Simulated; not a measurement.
# ZnS: P on a S site

The calculation used DFT PBE, scalar-relativistic, plane waves, PAW. Run with 420 eV cutoff, 1×1×1 k-mesh, Gaussian smearing of 0.01 eV, collinear spin in charge 0 alone.

Host crystal, relaxed:

```xyz
2
Lattice="0.0000 2.7212 2.7212 2.7212 0.0000 2.7212 2.7212 2.7212 0.0000" Properties=species:S:1:pos:R:3 pbc="T T T"
Zn    0.0000    0.0000    0.0000
S     1.3606    1.3606    1.3606
```

Supercell of 54 atoms, rows in host cell vectors: 0 3 0; 0 0 3; 3 0 0. Atoms relax at the host's cell, keeping the symmetry that the supercell leaves at the site. The cell is small, so energies carry finite-size errors of tenths of an eV. The zone centre alone is far too coarse a mesh for this cell, so the numbers show that error and aren't the defect's converged properties. The host's Kohn–Sham gap is 2.02 eV.

Defect: P on a S site, charge 0.

Command:

```bash
dft run input.yaml --threads 4 --pin off --max-ram 10240MiB --backend cpu --events-out ev --progress --plain --runs-dir out
```

The input:

```yaml
crystal:
  lattice:
    - [8.1634631226, 0.0, 8.1634631226]
    - [8.1634631226, 8.1634631226, 0.0]
    - [0.0, 8.1634631226, 8.1634631226]
  atoms:
    - { symbol: Zn, position: [0.0, 0.0, 0.3333333333], spin: 0.2 }
    - { symbol: Zn, position: [0.0, 0.3333333333, 0.3333333333] }
    - { symbol: Zn, position: [0.0, 0.6666666667, 0.3333333333] }
    - { symbol: Zn, position: [0.3333333333, 0.0, 0.3333333333] }
    - { symbol: Zn, position: [0.3333333333, 0.3333333333, 0.3333333333] }
    - { symbol: Zn, position: [0.3333333333, 0.6666666667, 0.3333333333] }
    - { symbol: Zn, position: [0.6666666667, 0.0, 0.3333333333] }
    - { symbol: Zn, position: [0.6666666667, 0.3333333333, 0.3333333333] }
    - { symbol: Zn, position: [0.6666666667, 0.6666666667, 0.3333333333] }
    - { symbol: Zn, position: [0.0, 0.0, 0.6666666667] }
    - { symbol: Zn, position: [0.0, 0.3333333333, 0.6666666667] }
    - { symbol: Zn, position: [0.0, 0.6666666667, 0.6666666667] }
    - { symbol: Zn, position: [0.3333333333, 0.0, 0.6666666667] }
    - { symbol: Zn, position: [0.3333333333, 0.3333333333, 0.6666666667] }
    - { symbol: Zn, position: [0.3333333333, 0.6666666667, 0.6666666667] }
    - { symbol: Zn, position: [0.6666666667, 0.0, 0.6666666667] }
    - { symbol: Zn, position: [0.6666666667, 0.3333333333, 0.6666666667] }
    - { symbol: Zn, position: [0.6666666667, 0.6666666667, 0.6666666667] }
    - { symbol: Zn, position: [0.0, 0.0, 0.0], spin: 0.2 }
    - { symbol: Zn, position: [0.0, 0.3333333333, 0.0], spin: 0.2 }
    - { symbol: Zn, position: [0.0, 0.6666666667, 0.0] }
    - { symbol: Zn, position: [0.3333333333, 0.0, 0.0], spin: 0.2 }
    - { symbol: Zn, position: [0.3333333333, 0.3333333333, 0.0] }
    - { symbol: Zn, position: [0.3333333333, 0.6666666667, 0.0] }
    - { symbol: Zn, position: [0.6666666667, 0.0, 0.0] }
    - { symbol: Zn, position: [0.6666666667, 0.3333333333, 0.0] }
    - { symbol: Zn, position: [0.6666666667, 0.6666666667, 0.0] }
    - { symbol: P, position: [0.0833333333, 0.0833333333, 0.0833333333], spin: 0.2 }
    - { symbol: S, position: [0.0833333333, 0.4166666667, 0.0833333333] }
    - { symbol: S, position: [0.0833333333, 0.75, 0.0833333333] }
    - { symbol: S, position: [0.4166666667, 0.0833333333, 0.0833333333] }
    - { symbol: S, position: [0.4166666667, 0.4166666667, 0.0833333333] }
    - { symbol: S, position: [0.4166666667, 0.75, 0.0833333333] }
    - { symbol: S, position: [0.75, 0.0833333333, 0.0833333333] }
    - { symbol: S, position: [0.75, 0.4166666667, 0.0833333333] }
    - { symbol: S, position: [0.75, 0.75, 0.0833333333] }
    - { symbol: S, position: [0.0833333333, 0.0833333333, 0.4166666667] }
    - { symbol: S, position: [0.0833333333, 0.4166666667, 0.4166666667] }
    - { symbol: S, position: [0.0833333333, 0.75, 0.4166666667] }
    - { symbol: S, position: [0.4166666667, 0.0833333333, 0.4166666667] }
    - { symbol: S, position: [0.4166666667, 0.4166666667, 0.4166666667] }
    - { symbol: S, position: [0.4166666667, 0.75, 0.4166666667] }
    - { symbol: S, position: [0.75, 0.0833333333, 0.4166666667] }
    - { symbol: S, position: [0.75, 0.4166666667, 0.4166666667] }
    - { symbol: S, position: [0.75, 0.75, 0.4166666667] }
    - { symbol: S, position: [0.0833333333, 0.0833333333, 0.75] }
    - { symbol: S, position: [0.0833333333, 0.4166666667, 0.75] }
    - { symbol: S, position: [0.0833333333, 0.75, 0.75] }
    - { symbol: S, position: [0.4166666667, 0.0833333333, 0.75] }
    - { symbol: S, position: [0.4166666667, 0.4166666667, 0.75] }
    - { symbol: S, position: [0.4166666667, 0.75, 0.75] }
    - { symbol: S, position: [0.75, 0.0833333333, 0.75] }
    - { symbol: S, position: [0.75, 0.4166666667, 0.75] }
    - { symbol: S, position: [0.75, 0.75, 0.75] }
  host:
    lattice:
      - [0.0, 2.7211543742, 2.7211543742]
      - [2.7211543742, 0.0, 2.7211543742]
      - [2.7211543742, 2.7211543742, 0.0]
    atoms:
      - { symbol: Zn, position: [0.0, 0.0, 0.0] }
      - { symbol: S, position: [0.25, 0.25, 0.25] }
basis:
  ecutwfc: 420
  xc_grid: 2
kpoints:
  mp_grid: { grid: [1, 1, 1], shift: [0.0, 0.0, 0.0] }
hamiltonian:
  xc: pbe
scf:
  occupations: { method: gaussian, width: 0.01 }
output:
  forces: true
  stress: false
  eigenvalues: true
  populations: true
  charged_corrections:
    defect_position: [0.08333333, 0.08333333, 0.08333333]
    epsilon: [[9.3732, 0.0, 0.0], [0.0, 9.3732, 0.0], [0.0, 0.0, 9.3732]]
magnetization:
  spin_polarized: true
relax:
  adjacent_minimum: "off"
  f_tol: 0.025
  max_steps: 45
```

From the output:

```
Warning: RAYON_NUM_THREADS=4 ignored (pool sized by the plan → 4); use --threads N
Crystal: 54 atoms, lattice volume = 1088.061 Å³
Basis set: ecut = 420 eV, 21331 PW (Γ), exchange–correlation on 160×160×160 points (8 copies of the dense FFT grid, shifted against one another)
Bands: 297, of which v1, the nominal top of the filled ones, is band 243 counted from 1 (242 counted from 0)
Symmetry: 24 space group operations
Space group: F-43m (ITA 216), of the structure as read, at distance tolerance 1.0e-4 Å
k-points: 1
relax step   1: F+E_penalty+E_count = -113859.24083192 eV  Δ(F+E_penalty+E_count) = +0.000e0 eV  max|allowed force component| = 2.042e-1 eV/Å  Δτ_max = 0.0000 Å
relax step   2: F+E_penalty+E_count = -113859.26834445 eV  Δ(F+E_penalty+E_count) = -2.751e-2 eV  max|allowed force component| = 1.150e-1 eV/Å  Δτ_max = 0.0174 Å
relax step   3: F+E_penalty+E_count = -113859.27937090 eV  Δ(F+E_penalty+E_count) = -1.103e-2 eV  max|allowed force component| = 1.239e-2 eV/Å  Δτ_max = 0.0249 Å
relax step   4: F+E_penalty+E_count = -113859.27937128 eV  Δ(F+E_penalty+E_count) = -3.794e-7 eV  max|allowed force component| = 1.229e-2 eV/Å  Δτ_max = 0.0000 Å
SCF converged after 4 iterations
Free energy (F): -113859.279371 eV
E sigma→0 (E₀):  -113859.275515 eV
Fermi energy:    5.893580 eV
```

The relaxation gained 0.04 eV in 4 steps. Time: 110 s on 4 threads of Intel(R) Xeon(R) Processor @ 2.50GHz (Skylake/Cascade Lake), with other jobs on the host, peak memory 2.1 GiB.